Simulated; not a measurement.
Sn2Ir: equation of state with r2SCAN

The system is Sn2Ir.

```
Ir Sn
1.0
     0.00000    3.16900    3.16900
     3.16900    0.00000    3.16900
     3.16900    3.16900    0.00000
Ir Sn
1 2
Direct
  0.00000 0.00000 0.00000
  0.75000 0.75000 0.75000
  0.25000 0.25000 0.25000
```

```yaml
Program: an electronic-structure code
Task: equation of state
Functional: r2SCAN
Potentials_or_basis: all-electron LAPW, scalar-relativistic
Basis_error_allowed: 0.002 eV/atom
k_mesh: 7 × 7 × 7
Occupations: fermi-dirac, width 0.05 eV
Spin: no spin polarisation
```

* Equilibrium volume: 21.46 Å³/atom
* Bulk modulus: 133 GPa
* Pressure derivative of the bulk modulus: 5.4

Energy against volume, from the lowest point:
| volume (Å³/atom) | energy (meV/atom) |
| --- | --- |
| 19.944 | 51.20 |
| 20.368 | 25.06 |
| 20.792 | 8.50 |
| 21.217 | 0.47 |
| 21.641 | 0.00 |
| 22.065 | 6.15 |
| 22.490 | 18.06 |

All runs of the series together: 76 s on 2 threads of Arm Neoverse V2, on a shared host.

The run has no spin-orbit coupling, so splittings on Ir are missing. Zero-point motion and thermal expansion aren't in these numbers.
